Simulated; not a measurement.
The system is LuBi2ClO4.

```
Bi Lu Cl O
1.0
     3.82320    0.00000    0.00000
     0.00000    3.82320    0.00000
     0.00000    0.00000    8.85600
Bi Lu Cl O
2 1 1 4
Direct
  0.50000 0.50000 0.28070
  0.50000 0.50000 0.71930
  0.00000 0.00000 0.00000
  0.00000 0.00000 0.50000
  0.00000 0.50000 0.15200
  0.50000 0.00000 0.15200
  0.00000 0.50000 0.84800
  0.50000 0.00000 0.84800
```

Base run:

- Program: an electronic-structure code
- Functional: LDA
- Potentials or basis: all-electron LAPW, scalar-relativistic
- Cutoff: 325 eV (chosen from the basis error)
- Basis error allowed: 0.002 eV/atom
- k mesh: 7 × 7 × 3
- Occupations: fermi-dirac, width 0.05 eV
- Spin: no spin polarisation

Its results: band gap on the k mesh 1.25 eV, indirect (least direct gap 1.48 eV); pressure -4.8 GPa; largest force 0.471 eV/Å.

The run is repeated on the same cell with these changes: functional from LDA to PBEsol. What comes out?

Band gap on the k mesh 1.28 eV, indirect (least direct gap 1.50 eV); pressure -1.1 GPa; largest force 0.188 eV/Å.

PBEsol binds less tightly than LDA, so the same cell stands under more pressure.

Caveats: spin-orbit coupling is left out, which as a rule narrows the gap of such compounds by several tenths of an eV; the mesh misses the band edges, which the band path finds closer together.

Wall time of the runs with 8 atoms in the input: PBEsol band structure, 65 s; LDA band structure, 66 s. They ran on 4 threads of Arm Neoverse V1. Launch command: `dft run input.yaml --threads 4 --pin off --max-ram 12288MiB --backend cpu --events-out ev --progress --plain --runs-dir out`. This isn't a like-for-like benchmark. The hosts were shared, and the program was a development build.
